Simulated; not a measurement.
# BAsO4: one crystal by all-electron and frozen-core methods, part 2 of 2

Does the method matter for BAsO4? The same cell, functional and mesh are run with LAPW, all electrons, PAW with frozen cores and datasets made for this crystal.

DFT PBE; a database cell (COD). «Crystal datasets» are all-electron PAW datasets made for this crystal. Earlier steps stand in the parts before.

**3. PAW with frozen cores**

Contents of input.yaml:

```yaml
crystal:
  lattice:
    - [-2.229, 2.229, 3.398]
    - [2.229, -2.229, 3.398]
    - [2.229, 2.229, -3.398]
  atoms:
    - { symbol: B, position: [0.75, 0.25, 0.5] }
    - { symbol: As, position: [0.0, 0.0, 0.0] }
    - { symbol: O, position: [0.4, 0.3, 0.42] }
    - { symbol: O, position: [0.7, 0.12, 0.1] }
    - { symbol: O, position: [0.88, 0.98, 0.58] }
    - { symbol: O, position: [0.02, 0.6, 0.9] }
kpoints:
  mp_grid: { grid: [7, 7, 8] }
  band_path:
    path:
      - [0.0, 0.0, 0.0]
      - [0.0, 0.0, 0.5]
      - [0.25, 0.25, 0.25]
      - [0.0, 0.5, 0.0]
      - [0.0, 0.0, 0.0]
      - [0.5, 0.5, -0.5]
      - [0.3575755058, 0.6424244942, -0.3575755058]
      - [-0.3575755058, 0.3575755058, 0.3575755058]
      - [0.0, 0.0, 0.0]
    npoints: 8
scf:
  occupations: { method: fermi_dirac, width: 0.02 }
hamiltonian:
  xc: pbe
  pseudopotentials: { kind: paw }
output:
  forces: true
  stress: true
  eigenvalues: true
  efg: { contact_densities: true }
  populations: true
  bader: true
  dos: { projected: true, de: 0.2, e_range: [-14, 8] }
```

Output:

```text
Warning: crystal.symmetry: narrowed to the stabiliser of the k-point mesh — unitary ops 4 → 1; excluded 3 operations that carry a point of the 7×7×8 mesh (shift [0, 0, 0]) off the mesh (the run samples exactly the mesh kpoints.mp_grid names, as under crystal.symmetry.detect: false, and its converged state has the mesh's symmetry, not the crystal's; ε∞, the Born charges and the force constants of a linear response (`dielectric:` by the response, `phonons.method: dfpt`) are averaged over those of the crystal's operations that the state keeps within a tolerance, where `mesh_tensors`, `unaveraged_element` or `gamma_mean_max_change_ev_ang2` stands beside them; a row that `dielectric.field_direction` solves alone is averaged likewise, with nothing beside; a Γ-centred mesh of equal divisions is mapped onto itself by every operation and keeps the whole group, as does a half-shifted one under kpoints.further_shifts: images)
Engine: dft
Pseudopotentials: kind: paw
Pseudopotential: B, paw, valence charge 3, recommended cutoff 420 eV (normal)
Pseudopotential: As, paw, valence charge 15, recommended cutoff 420 eV (normal)
Pseudopotential: O, paw, valence charge 6, recommended cutoff 420 eV (normal)
Functional definition: PBE
  parameter kappa = 0.804
  parameter beta = 0.06672455060314922
  exchange = pbe_x(kappa = kappa, mu = beta*pi^2/3)
  correlation = pbe_c(beta = beta)
Crystal: 6 atoms, lattice volume = 67.531 Å³
Basis set: ecut = 420 eV, 1323 PW (Γ), exchange–correlation on 64×64×64 points (8 copies of the dense FFT grid, shifted against one another)
Bands: 27, of which v1, the nominal top of the filled ones, is band 21 counted from 1 (20 counted from 0)
Symmetry: 1 space group operations
k-points: 197 of 392 (time reversal used)
Non-local potential: B, projectors of the file, l = 0: 2, l = 1: 2, l = 2: 1
Non-local potential: As, projectors of the file, l = 0: 2, l = 1: 2, l = 2: 3, l = 3: 1
Non-local potential: O, projectors of the file, l = 0: 2, l = 1: 2, l = 2: 1
PAW form: soft (Blöchl's): semilocal exchange-correlation on the pseudo side does not see the compensation charge
PAW one-centre angular grid: B, 110 points (default); XC on 64 Gauss nodes
PAW one-centre angular grid: As, 590 points (default); XC on 64 Gauss nodes
PAW one-centre angular grid: O, 110 points (default); XC on 64 Gauss nodes
Initial density: superposition of atomic densities (neutral atoms: chi_scale 0, normalization atom), corrected by the library's trained network
Initial wavefunctions: pseudopotential atomic-orbital guess
Functional: x = pbe(κ = 0.804, μ = 0.2195149727645171), c = pbe(β = 0.06672455060314922)
SCF iter   1: F=—  HF=-7281.616547 eV  |F-HF|=—  |Δ(HF+E_count)|=         —  Δρ=1.46e-3  dr2=3.73e-4  ethr=1.77e-3  ⟨swp⟩=6.0  Hψ=25120  notcnv=0  defer=6
preconditioner: auto → none  [insulator: Δε(μ)=5.228 eV  Ē_g=16.777 eV  σ=0.020 eV  W_gap=1.00  n_scr=14 (ndim 8)  ℏωp=25.6 eV  f_vac=0.160  D(μ)=0.00/eV (n_scr^D=0)  ε∞_Penn≈3.3]
SCF iter   2: F=—  HF=-7281.618803 eV  |F-HF|=—  |Δ(HF+E_count)|=   2.26e-3  Δρ=7.50e-4  dr2=1.32e-4  ethr=8.89e-7  ⟨swp⟩=3.1  Hψ=12980  notcnv=0  defer=329
SCF iter   3: F=—  HF=-7281.619179 eV  |F-HF|=—  |Δ(HF+E_count)|=   3.76e-4  Δρ=3.30e-4  dr2=2.70e-5  ethr=3.15e-7  ⟨swp⟩=2.0  Hψ=7350  notcnv=0  defer=329
SCF iter   4: F=—  HF=-7281.619265 eV  |F-HF|=—  |Δ(HF+E_count)|=   8.60e-5  Δρ=7.64e-5  dr2=2.37e-6  ethr=6.42e-8  ⟨swp⟩=2.0  Hψ=8200  notcnv=0  defer=329
SCF iter   5: F=—  HF=-7281.619266 eV  |F-HF|=—  |Δ(HF+E_count)|=   1.22e-6  Δρ=2.93e-5  dr2=4.15e-7  ethr=5.64e-9  ⟨swp⟩=2.3  Hψ=8184  notcnv=0  defer=329
SCF iter   6: F=-7281.619266 eV  HF=-7281.619266 eV  |F-HF|=2.16e-9  |Δ(HF+E_count)|=   6.93e-8  Δρ=8.99e-6  dr2=3.31e-8  ethr=2.38e-10  ⟨swp⟩=9.1  Hψ=22785  notcnv=0
SCF 1 converged in 6 iterations: F = -7281.619266 eV  dr2 = 3.31e-8
NSCF: frozen V_eff on 65 k-points
SCF converged after 6 iterations
Free energy (F): -7281.619266 eV
Harris-Foulkes:  -7281.619266 eV  (|F-HF|=2.16e-9)
Internal energy: -7281.619266 eV  (E = F + TS)
E sigma→0 (E₀):  -7281.619266 eV
Fermi energy:    6.447818 eV
--- Per-component energies (eV) ---
  E_band       = -418.069332
  E_kinetic    = 859.310669
  E_local      = -4101.222153  (includes V_loc(G=0)·N_el)
  E_nonlocal   = -459.543080
  E_hartree    = 1851.411064
  E_xc         = -404.292678
  E_vxc        = -491.575396  (∫ρ·V_xc dr)
  E_paw        = -2555.783579  (= ΣΔE_a)
  E_vpaw       = 72.121052  (= ΣTr[D̂ρ^β])
  E_aug_tail   = 0.010024  (compensation charges beyond the density's cutoff)
  E_ewald      = -2471.509531
  E_smearing   = -0.000000  (= −TS)
  E_closure    = 0.000000  (closes the sum)
  Σ components = -7281.619266   (vs F -7281.619266, Δ=0.00e0)
--- Forces (eV/Å), atoms counted from 1 ---
  atom   1  B     -0.00001271    -0.00002206     0.00000895
  atom   2  As     0.00004453     0.00000756     0.00000289
  atom   3  O      0.49130656     1.76017529     0.55923047
  atom   4  O      1.76020928    -0.49128374    -0.55925448
  atom   5  O     -0.49138307    -1.76021240     0.55925656
  atom   6  O     -1.76017524     0.49133237    -0.55924335
  max |Σ_I F_I| component: 1.06e-5 eV/Å
--- Stress (GPa, compression-positive) ---
        9.645827      -0.000047       0.000063
       -0.000106       9.646265      -0.000041
        0.000063      -0.000041      10.826074
  P = ⅓ Tr σ = 10.0394 GPa (100.394 kbar)
--- PAW observables at the nuclei: V_zz in 10²¹ V/m², potentials from the cell's mean, atoms counted from 1 ---
  atom   1  B  V_zz =    +0.128739   η = 0.0001   by run symmetry: allowed
            electrostatic potential = -319.903459 V   contact ρ = 485.362290 e/Å³
  atom   2  As V_zz =    -2.502600   η = 0.0001   by run symmetry: allowed
            electrostatic potential = -4509.207878 V   contact ρ = 235450.199316 e/Å³
  atom   3  O  V_zz =   +13.914063   η = 0.5409   by run symmetry: allowed
            electrostatic potential = -619.967069 V   contact ρ = 2156.487968 e/Å³
  atom   4  O  V_zz =   +13.914289   η = 0.5409   by run symmetry: allowed
            electrostatic potential = -619.966958 V   contact ρ = 2156.487938 e/Å³
  atom   5  O  V_zz =   +13.914236   η = 0.5409   by run symmetry: allowed
            electrostatic potential = -619.966659 V   contact ρ = 2156.487863 e/Å³
  atom   6  O  V_zz =   +13.914065   η = 0.5409   by run symmetry: allowed
            electrostatic potential = -619.966967 V   contact ρ = 2156.487968 e/Å³
--- Band table (eV; the first three rows and the last of 197) ---
  k-point 0: bands = ["-31.6378", "-31.6193", "-31.6193", "-31.5175", "-31.4820", "-16.8171", "-13.5620", "-13.5620", "-13.1894", "-6.7392", "-2.7186", "-2.7186", "-1.7141", "0.6855", "1.3910", "2.2476", "2.9108", "2.9108", "3.3104", "3.3938", "3.3938", "9.0434", "12.0517", "13.8664", "13.8665", "14.5860", "17.7959"]
  k-point 1: bands = ["-31.6378", "-31.6194", "-31.6192", "-31.5174", "-31.4820", "-16.7240", "-13.7222", "-13.5829", "-13.2158", "-6.5730", "-2.8963", "-2.5802", "-1.5681", "0.5761", "1.5216", "2.2950", "2.7508", "2.8882", "3.1504", "3.3387", "3.4528", "9.3645", "12.2195", "13.5004", "13.8706", "14.8665", "17.2750"]
  k-point 2: bands = ["-31.6378", "-31.6196", "-31.6190", "-31.5173", "-31.4819", "-16.4575", "-14.1321", "-13.6318", "-13.2881", "-6.1395", "-3.2720", "-2.2250", "-1.2840", "0.3457", "1.6492", "2.1549", "2.4734", "2.8155", "3.0333", "3.3960", "3.5536", "9.9715", "12.5682", "13.0330", "13.9531", "15.3175", "16.7280"]
  k-point 196: bands = ["-31.6378", "-31.6195", "-31.6189", "-31.5173", "-31.4819", "-16.2723", "-14.3839", "-13.6637", "-13.3397", "-5.8487", "-3.3060", "-2.0866", "-1.3414", "0.4896", "1.2283", "2.1379", "2.3862", "2.8446", "3.1107", "3.4232", "3.5728", "10.1814", "12.7051", "12.9121", "13.8116", "15.4301", "16.5754"]
--- Löwdin populations: 6 sites ---
  site symbol       q [e]
     0      B      2.3981
     1     As     12.9330
     2      O      6.5792
     3      O      6.5792
     4      O      6.5792
     5      O      6.5792
  spilling = 0.008381 (of n_electrons = 42.000000)
--- Bader charges: 6 sites ---
  site symbol  charge [e]  shift [e]
     0      B      2.3684     0.0007
     1     As      2.8692     0.0315
     2      O     -1.3094     0.0077
     3      O     -1.3094     0.0077
     4      O     -1.3094     0.0077
     5      O     -1.3094     0.0077
  estimated error of the sums over rays = 6.0e-4 e
```

Wall time 54 s (2 threads, shared host).

This run gives: pressure 10.04 GPa; gap 5.22 eV, indirect from N to Γ; largest force 1.911 eV/Å; Vzz B1 0.1, As2 -2.5, O3 13.9 (10²¹ V/m²).

```tsv
atom	Bader charge (e)	basin volume (Å³)
B1	+2.37	1.37
As2	+2.87	7.23
O3	-1.31	14.73
```

**4. Datasets made for this crystal**

input.yaml: that of step 3 with these lines changed.

```diff
@@ -30,3 +30,3 @@
   xc: pbe
-  pseudopotentials: { kind: paw }
+  pseudopotentials: { kind: all_electron, datasets: crystal }
 output:
@@ -36,4 +36 @@
   efg: { contact_densities: true }
-  populations: true
-  bader: true
-  dos: { projected: true, de: 0.2, e_range: [-14, 8] }
```

Output, cut to the lines that bear on the results:

```text
Warning: crystal.symmetry: narrowed to the stabiliser of the k-point mesh — unitary ops 4 → 1; excluded 3 operations that carry a point of the 7×7×8 mesh (shift [0, 0, 0]) off the mesh (the run samples exactly the mesh kpoints.mp_grid names, as under crystal.symmetry.detect: false, and [...]
Pseudopotentials: kind: all_electron
Pseudopotential: B, paw, valence charge 5, recommended cutoff 660 eV (normal), Koelling and Harmon's equation, gaussian nucleus
Pseudopotential: As, paw, valence charge 23, recommended cutoff 660 eV (normal), Koelling and Harmon's equation, gaussian nucleus
Pseudopotential: O, paw, valence charge 6, recommended cutoff 660 eV (normal), Koelling and Harmon's equation, gaussian nucleus
Functional definition: PBE
[...]
Crystal: 6 atoms, lattice volume = 67.531 Å³
Basis set: ecut = 660 eV, 2607 PW (Γ), exchange–correlation on 80×80×80 points (8 copies of the dense FFT grid, shifted against one another)
[...]
  atom   6  O     -1.74753839     0.48309382    -0.54760829
[...]
--- Stress (GPa, compression-positive) ---
        9.550537      -0.000047       0.000162
       -0.000047       9.550486      -0.000125
        0.000162      -0.000125      10.735545
  P = ⅓ Tr σ = 9.9455 GPa (99.455 kbar)
  It holds what live shells' own plane waves past their cutoff add
--- PAW observables at the nuclei: V_zz in 10²¹ V/m², potentials from the cell's mean, atoms counted from 1 ---
  atom   1  B  V_zz =    +0.148829   η = 0.0001   by run symmetry: allowed
            electrostatic potential = -320.069678 V   contact ρ = 485.364380 e/Å³
  atom   2  As V_zz =    -2.501570   η = 0.0001   by run symmetry: allowed
            electrostatic potential = -4508.877308 V   contact ρ = 235522.181412 e/Å³
[...]
            electrostatic potential = -619.979410 V   contact ρ = 2156.968291 e/Å³
[...]
            electrostatic potential = -619.979502 V   contact ρ = 2156.968358 e/Å³
[...]
            electrostatic potential = -619.979498 V   contact ρ = 2156.968338 e/Å³
[...]
            electrostatic potential = -619.979990 V   contact ρ = 2156.968601 e/Å³
--- Band table (eV; the first three rows and the last of 197) ---
[... band rows left out ...]
[...]
```

Run time: 3.6 min. Hardware: 2 threads, shared host.

Result: pressure 9.95 GPa; gap 5.22 eV, indirect from N to Γ; largest force 1.894 eV/Å; Vzz B1 0.1, As2 -2.5, O3 13.7 (10²¹ V/m²).

```tsv
atom	contact density (e/Å³)
B1	485.3644
As2	235522.2
O3	2156.968
```

**5. The methods compared**

Highest filled and lowest empty level at the labelled points (eV from each run's valence-band top):

```tsv
point	LAPW top	LAPW bottom	PAW top	PAW bottom	crystal datasets top	crystal datasets bottom
Γ	-0.43	5.22	-0.43	5.22	-0.43	5.22
X	-0.11	6.59	-0.11	6.60	-0.11	6.59
P	-0.16	6.55	-0.16	6.56	-0.16	6.55
N	0.00	6.47	0.00	6.47	0.00	6.47
Γ	-0.43	5.22	-0.43	5.22	-0.43	5.22
M	-0.06	7.31	-0.06	7.32	-0.06	7.31
S	-0.16	6.95	-0.17	6.96	-0.16	6.95
S0	-0.16	6.95	-0.17	6.96	-0.16	6.95
Γ	-0.43	5.22	-0.43	5.22	-0.43	5.22
```

| method | pressure (GPa) | gap (eV) | largest force (eV/Å) | Vzz B1 (10²¹ V/m²) | Vzz As2 (10²¹ V/m²) | Vzz O3 (10²¹ V/m²) | SCF cycles, all passes |
| --- | --- | --- | --- | --- | --- | --- | --- |
| LAPW | 9.95 | 5.22 | 1.893 | – | – | – | 8 |
| PAW | 10.04 | 5.22 | 1.911 | 0.13 | -2.50 | 13.91 | 6 |
| crystal datasets | 9.95 | 5.22 | 1.894 | 0.15 | -2.50 | 13.67 | 11 |

**6. What came out**

What follows sums up all 2 parts.

| quantity | value |
| --- | --- |
| pressure | LAPW 9.95, PAW 10.04, crystal datasets 9.95 GPa |
| gap (LAPW) | 5.22 eV, indirect from N to Γ |
| largest force | LAPW 1.893, PAW 1.911, crystal datasets 1.894 eV/Å |
| Bader charges (PAW) | B1 +2.37, As2 +2.87, O3 -1.31 e |

In words: At this geometry the cell is under compression of 9.9 GPa, so it would expand if let go. A gap opens: 5.22 eV, indirect from N to Γ. It is the Kohn-Sham gap of a semilocal functional, which mostly lies below the gap found in experiment. The top eV of the valence band is mostly O 2p (98 % of the projected weight). The projection holds only the free atom's occupied shells (B 2s, B 2p, As 4s, As 4p, O 2s, O 2p in this range). The field gradient at O3, the largest by crystal datasets, is 13.91 by PAW and 13.67 by crystal datasets (10²¹ V/m²), within 5 %. PAW lies +0.09 GPa from LAPW in pressure and less than 0.01 eV in the gap. The forces differ by at most 13 meV/Å in a component, on a largest force of 1.893 eV/Å. The price, with the outputs that each input asks for: 7.6 min for LAPW against 54 s for PAW, about 9 to one. The k mesh doesn't keep the crystal's whole symmetry, which leaves small spurious terms.
